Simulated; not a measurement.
# SnAs (P1): convergence with wavefunction cutoff

Aim: find how far wavefunction cutoff must go before the results for SnAs settle, at r2SCAN. This setting moves, with any that are tied to it; all else stays.

Program: an electronic-structure code. These are calculated values, not measurements. Logs are shortened: lines on timing, memory, paths and dates and some standing lists are left out, and cuts for length are marked.

### Step 1. The cell of the first run

The typed cell holds 2 atoms: a = 4.017 Å, b = 4.017 Å, c = 4.017 Å, α = 60.00°, β = 60.00°, γ = 60.00°.

The cell isn't the ideal one: atoms moved at random, drawn with an rms of 0.05 Å.

### Step 2. With wavefunction cutoff 400 eV

The input, input.yaml:

```yaml
crystal:
  lattice:
    - [0.0, 2.8405, 2.8405]
    - [2.8405, 0.0, 2.8405]
    - [2.8405, 2.8405, 0.0]
  atoms:
    - { symbol: Sn, position: [0.011152, 0.001135, -0.002971] }
    - { symbol: As, position: [0.507229, 0.495384, 0.491762] }
hamiltonian:
  xc: r2scan
  pseudopotentials: { kind: paw, level: accurate }
kpoints:
  mp_grid: { grid: [6, 6, 6] }
scf:
  occupations: { method: gaussian, width: 0.05 }
output:
  forces: true
  stress: true
  eigenvalues: true
basis:
  ecutwfc: "400 eV"
```

Potentials or basis: built-in PAW earlier set.

Launch:

```bash
> dft run input.yaml --threads 2 --pin off --max-ram 5632MiB --backend cpu --events-out ev --progress --plain --runs-dir out
```

It took 4.9 s on 2 threads of AMD EPYC 9R14 (Zen 4), shared host; peak memory 0.56 GiB.

What came out:

```yaml
Free_energy: -14601.8717 eV
Pressure: 2.4 GPa
Largest_force: 0.077 eV/Å
Band_gap_on_the_k_mesh: none (metal or under the smearing width)
```

### Step 3. With wavefunction cutoff 500 eV

Edit input.yaml of step 2 so:

```diff
@@ -20,2 +20,2 @@
 basis:
-  ecutwfc: "400 eV"
+  ecutwfc: "500 eV"
```

Potentials or basis: built-in PAW earlier set.

Launch:

```bash
> dft run input.yaml --threads 2 --pin off --max-ram 5632MiB --backend cpu --events-out ev --progress --plain --runs-dir out
```

It took 5.8 s on 2 threads of AMD EPYC 9R14 (Zen 4), shared host; peak memory 0.62 GiB.

Results:

- Free energy: -14603.9675 eV
- Pressure: 2.6 GPa
- Largest force: 0.088 eV/Å
- Band gap on the k mesh: none (metal or under the smearing width)

### Step 4. With wavefunction cutoff 600 eV

Edit input.yaml of step 3 so:

```diff
@@ -20,2 +20,2 @@
 basis:
-  ecutwfc: "500 eV"
+  ecutwfc: "600 eV"
```

Launch:

```bash
> dft run input.yaml --threads 2 --pin off --max-ram 5632MiB --backend cpu --events-out ev --progress --plain --runs-dir out
```

Wall time 10 s (2 threads of AMD EPYC 9R14 (Zen 4), shared host); peak memory 0.65 GiB.

What came out:

- Free energy: -14604.0326 eV
- Pressure: 2.6 GPa
- Largest force: 0.088 eV/Å
- Band gap on the k mesh: none (metal or under the smearing width)

### Step 5. With wavefunction cutoff 700 eV

Edit input.yaml of step 4 so:

```diff
@@ -20,2 +20,2 @@
 basis:
-  ecutwfc: "600 eV"
+  ecutwfc: "700 eV"
```

Launch:

```bash
> dft run input.yaml --threads 2 --pin off --max-ram 5632MiB --backend cpu --events-out ev --progress --plain --runs-dir out
```

It took 10 s on 2 threads of AMD EPYC 9R14 (Zen 4), shared host; peak memory 0.68 GiB.

What came out:

- Free energy: -14604.0334 eV
- Pressure: 2.6 GPa
- Largest force: 0.088 eV/Å
- Band gap on the k mesh: none (metal or under the smearing width)

### Step 6. With wavefunction cutoff 850 eV

Edit input.yaml of step 5 so:

```diff
@@ -20,2 +20,2 @@
 basis:
-  ecutwfc: "700 eV"
+  ecutwfc: "850 eV"
```

Potentials or basis: built-in PAW earlier set.

Launch:

```bash
> dft run input.yaml --threads 2 --pin off --max-ram 5632MiB --backend cpu --events-out ev --progress --plain --runs-dir out
```

It took 13 s on 2 threads of AMD EPYC 9R14 (Zen 4), shared host; peak memory 0.77 GiB.

It converged, with:

| Item | Value |
| --- | --- |
| Free energy | -14604.0345 eV |
| Pressure | 2.6 GPa |
| Largest force | 0.088 eV/Å |
| Band gap on the k mesh | none (metal or under the smearing width) |

### Step 7. With wavefunction cutoff 1000 eV

Edit input.yaml of step 6 so:

```diff
@@ -20,2 +20,2 @@
 basis:
-  ecutwfc: "850 eV"
+  ecutwfc: "1000 eV"
```

Launch:

```bash
> dft run input.yaml --threads 2 --pin off --max-ram 5632MiB --backend cpu --events-out ev --progress --plain --runs-dir out
```

Wall time 18 s (2 threads of AMD EPYC 9R14 (Zen 4), shared host); peak memory 0.92 GiB.

The run converged. Its results:

```
Free energy            : -14604.0357 eV
Pressure               : 2.6 GPa
Largest force          : 0.088 eV/Å
Band gap on the k mesh : none (metal or under the smearing width)
```

### Step 8. With wavefunction cutoff 1200 eV

Edit input.yaml of step 7 so:

```diff
@@ -20,2 +20,2 @@
 basis:
-  ecutwfc: "1000 eV"
+  ecutwfc: "1200 eV"
```

Launch:

```bash
> dft run input.yaml --threads 2 --pin off --max-ram 5632MiB --backend cpu --events-out ev --progress --plain --runs-dir out
```

Wall time 24 s (2 threads of AMD EPYC 9R14 (Zen 4), shared host); peak memory 1.1 GiB.

It converged, with:

```
Free energy            : -14604.0364 eV
Pressure               : 2.6 GPa
Largest force          : 0.088 eV/Å
Band gap on the k mesh : none (metal or under the smearing width)
```

### Step 9. With wavefunction cutoff 1400 eV

Edit input.yaml of step 8 so:

```diff
@@ -20,2 +20,2 @@
 basis:
-  ecutwfc: "1200 eV"
+  ecutwfc: "1400 eV"
```

Potentials or basis: built-in PAW earlier set.

Launch:

```bash
> dft run input.yaml --threads 2 --pin off --max-ram 5632MiB --backend cpu --events-out ev --progress --plain --runs-dir out
```

It took 32 s on 2 threads of AMD EPYC 9R14 (Zen 4), shared host; peak memory 1.2 GiB.

Results (log left out):

```yaml
Free_energy: -14604.0365 eV
Pressure: 2.6 GPa
Largest_force: 0.088 eV/Å
Band_gap_on_the_k_mesh: none (metal or under the smearing width)
```

### Step 10. With wavefunction cutoff 1700 eV

Edit input.yaml of step 9 so:

```diff
@@ -20,2 +20,2 @@
 basis:
-  ecutwfc: "1400 eV"
+  ecutwfc: "1700 eV"
```

Potentials or basis: built-in PAW earlier set.

Launch:

```bash
> dft run input.yaml --threads 2 --pin off --max-ram 5632MiB --backend cpu --events-out ev --progress --plain --runs-dir out
```

The program printed:

```text
Warning: RAYON_NUM_THREADS=2 ignored (pool sized by the plan → 2); use --threads N
Engine: dft, x86_64-unknown-linux-gnu
Pseudopotentials: kind: paw, level: accurate
Pseudopotential: Sn, paw, valence charge 22, recommended cutoff 770 eV (high), Sn.paw
Pseudopotential: As, paw, valence charge 15, recommended cutoff 580 eV (normal), As.paw#accurate
Functional definition: r2SCAN
  parameter k0 = 0.174
  parameter k1 = 0.065
  parameter a1 = 4.9479
  exchange = r2scan_x(k0 = k0, k1 = k1, a1 = a1)
  correlation = r2scan_c
Crystal: 2 atoms, lattice volume = 45.837 Å³
Basis set: ecut = 1700 eV, 7391 PW (Γ), exchange–correlation on 240×240×240 points (64 copies of the dense FFT grid, shifted against one another)
Bands: 23, of which v1, the nominal top of the filled ones, is band 19 counted from 1 (18 counted from 0)
Symmetry: 1 space group operations
Space group: P1 (ITA 1), of the structure as read, at distance tolerance 3.6e-5 Å
k-points: 112 of 216 (time reversal used)
Non-local potential: Sn, projectors of the file, l = 0: 3, l = 1: 3, l = 2: 3, l = 3: 2
Non-local potential: As, projectors of the file, l = 0: 3, l = 1: 3, l = 2: 3, l = 3: 2, l = 4: 1
PAW form: soft (Blöchl's): semilocal exchange-correlation on the pseudo side does not see the compensation charge
PAW frozen core: Sn, regenerated for the run's functional (the file was generated under x = pbe(κ = 0.804, μ = 0.2195149727645171), c = pbe(β = 0.06672455060314922))
PAW frozen core: As, regenerated for the run's functional (the file was generated under x = pbe(κ = 0.804, μ = 0.2195149727645171), c = pbe(β = 0.06672455060314922))
PAW one-centre angular grid: Sn, 590 points (default); XC on 224 Gauss nodes
PAW one-centre angular grid: As, 590 points (default); XC on 173 of its mesh's 1503 points in the sphere
Initial density: superposition of atomic densities (chi_scale 0.1, normalization cell, long waves kept (reshape's long-wave potential 0.00 eV rms))
Initial wavefunctions: pseudopotential atomic-orbital guess
Functional: x = r2scan, c = r2scan; τ floored in thin density (d = 2e-4 eV/Å³)
iter 1 solved again at ethr=4.39e-4 eV; its pass at ethr=3.10e-3 eV (dr2=1.63e-1 eV) is discarded
SCF iter   1: F=—  HF=-14603.958321 eV  |F-HF|=—  |Δ(HF+E_count)|=         —  Δρ=2.23e-2  dr2=1.63e-1  dr2_τ=1.13e-2  ethr=4.39e-4  ⟨swp⟩=1.0  Hψ=15311  notcnv=0
preconditioner: auto → none  [insulator: Δε(μ)=0.299 eV  Ē_g=19.316 eV  σ=0.050 eV  W_gap=0.90  n_scr=14 (ndim 8)  ℏωp=23.9 eV  f_vac=0.000  D(μ)=0.96/eV (n_scr^D=8)  ε∞_Penn≈2.5]
SCF iter   2: F=—  HF=-14604.025597 eV  |F-HF|=—  |Δ(HF+E_count)|=   6.73e-2  Δρ=1.10e-2  dr2=3.66e-2  dr2_τ=3.69e-3  ethr=4.39e-4  ⟨swp⟩=2.6  Hψ=3793  notcnv=0
SCF iter   3: F=—  HF=-14604.037036 eV  |F-HF|=—  |Δ(HF+E_count)|=   1.14e-2  Δρ=1.28e-3  dr2=8.44e-4  dr2_τ=8.08e-5  ethr=9.89e-5  ⟨swp⟩=2.0  Hψ=4345  notcnv=0
SCF iter   4: F=—  HF=-14604.037037 eV  |F-HF|=—  |Δ(HF+E_count)|=   1.06e-6  Δρ=4.87e-4  dr2=1.25e-4  dr2_τ=1.13e-5  ethr=2.28e-6  ⟨swp⟩=2.0  Hψ=3651  notcnv=0
SCF iter   5: F=—  HF=-14604.036991 eV  |F-HF|=—  |Δ(HF+E_count)|=   4.62e-5  Δρ=1.54e-4  dr2=5.25e-6  dr2_τ=5.38e-7  ethr=3.39e-7  ⟨swp⟩=2.6  Hψ=4394  notcnv=0
SCF iter   6: F=—  HF=-14604.036964 eV  |F-HF|=—  |Δ(HF+E_count)|=   2.75e-5  Δρ=3.17e-5  dr2=2.92e-7  dr2_τ=4.67e-8  ethr=1.42e-8  ⟨swp⟩=3.0  Hψ=3700  notcnv=0
SCF iter   7: F=-14604.036964 eV  HF=-14604.036964 eV  |F-HF|=2.44e-9  |Δ(HF+E_count)|=   8.34e-9  Δρ=4.61e-6  dr2=7.49e-9  dr2_τ=5.50e-10  ethr=2.70e-10  ⟨swp⟩=6.7  Hψ=12233  notcnv=0
SCF 1 converged in 7 iterations: F = -14604.036964 eV  dr2 = 7.49e-9
SCF converged after 7 iterations
Free energy (F): -14604.036964 eV
Harris-Foulkes:  -14604.036964 eV  (|F-HF|=2.44e-9)
Internal energy: -14604.035762 eV  (E = F + TS)
E sigma→0 (E₀):  -14604.036363 eV
Entropy (-TS):   -0.001201 eV (-0.601 meV/atom)
Fermi energy:    12.098406 eV
--- Per-component energies (eV) ---
  E_band       = -975.164489
  E_kinetic    = 1000.027915
  E_local      = -7885.398668  (includes V_loc(G=0)·N_el)
  E_nonlocal   = 924.679785
  E_hartree    = 3090.167886
  E_xc         = -474.774992
  E_vxc        = -426.356658  (∫ρ·V_xc dr)
  E_paw        = -6225.879624  (= ΣΔE_a, less E_core_relax)
  E_vpaw       = -801.668417  (= ΣTr[D̂ρ^β], less what the cores' own moments, if any, meet on the grid)
  E_core_relax = -0.000409  (the energy of the cores' relaxation)
  E_aug_tail   = -0.000000  (compensation charges beyond the density's cutoff)
  E_vtau       = 33.215608  (kinetic-family band-sum trace: ∫τ·v_τ [+ j·A + Jᵃ·Aᵃ] dr)
  E_ewald      = -5030.722163
  E_core_change = -2.135493  (= ΣΔE_core)
  E_smearing   = -0.001201  (= −TS)
  E_closure    = 0.000000  (closes the sum)
  Σ components = -14604.036964   (vs F -14604.036964, Δ=0.00e0)
--- Forces (eV/Å), atoms counted from 1 ---
  atom   1  Sn    -0.05632054    -0.04678957    -0.04930242
  atom   2  As     0.05630884     0.04677984     0.04929215
  max |Σ_I F_I| component: 1.17e-5 eV/Å
--- Stress (GPa, compression-positive) ---
        2.632730       0.017431       0.018384
        0.017431       2.589412       0.015217
        0.018384       0.015217       2.600090
  P = ⅓ Tr σ = 2.6074 GPa (26.074 kbar)
--- Band table (eV; the first three rows and the last of 112) ---
  k-point 0: bands = ["-120.7893", "-75.5480", "-75.5476", "-75.5475", "-23.9851", "-23.9851", "-23.9751", "-23.9751", "-23.9749", "-10.0181", "-10.0181", "-10.0084", "-10.0080", "-10.0080", "-1.6337", "10.0848", "11.0361", "11.0374", "11.0459", "18.1832", "18.2458", "18.2577", "18.7860"]
  k-point 1: bands = ["-120.7893", "-75.5480", "-75.5477", "-75.5476", "-23.9849", "-23.9849", "-23.9749", "-23.9748", "-23.9746", "-10.0226", "-10.0226", "-10.0071", "-10.0026", "-10.0023", "-1.2802", "7.6530", "11.0875", "11.0960", "12.7739", "16.5869", "16.5963", "16.8764", "18.9681"]
  k-point 2: bands = ["-120.7893", "-75.5481", "-75.5477", "-75.5476", "-23.9845", "-23.9845", "-23.9746", "-23.9742", "-23.9740", "-10.0331", "-10.0330", "-10.0056", "-9.9898", "-9.9894", "-0.2943", "4.9263", "11.3096", "11.3189", "13.5071", "14.6777", "14.6801", "15.6209", "20.5393"]
  k-point 111: bands = ["-120.7893", "-75.5482", "-75.5477", "-75.5476", "-23.9844", "-23.9844", "-23.9743", "-23.9739", "-23.9739", "-10.0383", "-10.0383", "-10.0053", "-9.9830", "-9.9830", "0.5952", "3.4199", "11.5498", "11.5523", "13.5652", "13.8142", "13.8169", "15.1620", "23.0189"]
```

It took 41 s on 2 threads of AMD EPYC 9R14 (Zen 4), shared host; peak memory 1.7 GiB.

What came out:

- Free energy: -14604.0370 eV
- Pressure: 2.6 GPa
- Largest force: 0.088 eV/Å
- Band gap on the k mesh: none (metal or under the smearing width)

### Step 11. Result

```tsv
wavefunction cutoff	energy less the tightest run, at zero smearing (meV/atom)	pressure (GPa)	largest force (eV/Å)	SCF cycles	CPU time (s)	peak memory (GiB)
400 eV	1082.63	2.44	0.077	7	9.4	0.56
500 eV	34.72	2.60	0.088	7	11	0.62
600 eV	2.18	2.61	0.088	7	20	0.65
700 eV	1.77	2.61	0.088	7	20	0.68
850 eV	1.23	2.61	0.088	7	26	0.77
1000 eV	0.61	2.61	0.088	7	35	0.92
1200 eV	0.30	2.61	0.088	7	47	1.1
1400 eV	0.21	2.61	0.088	7	63	1.2
1700 eV	0.00	2.61	0.088	7	81	1.7
```

Against the tightest run, the energy stays within 1 meV/atom from 1000 eV on; the pressure stays within 0.1 GPa from 500 eV on; the largest force stays within 0.005 eV/Å from 500 eV on. The tightest run that finished is the yardstick and may itself not be fully converged.

Caveats: the PAW data sets come from PBE, with cores solved anew for the run's functional, which leaves a small shift of forces and pressure.
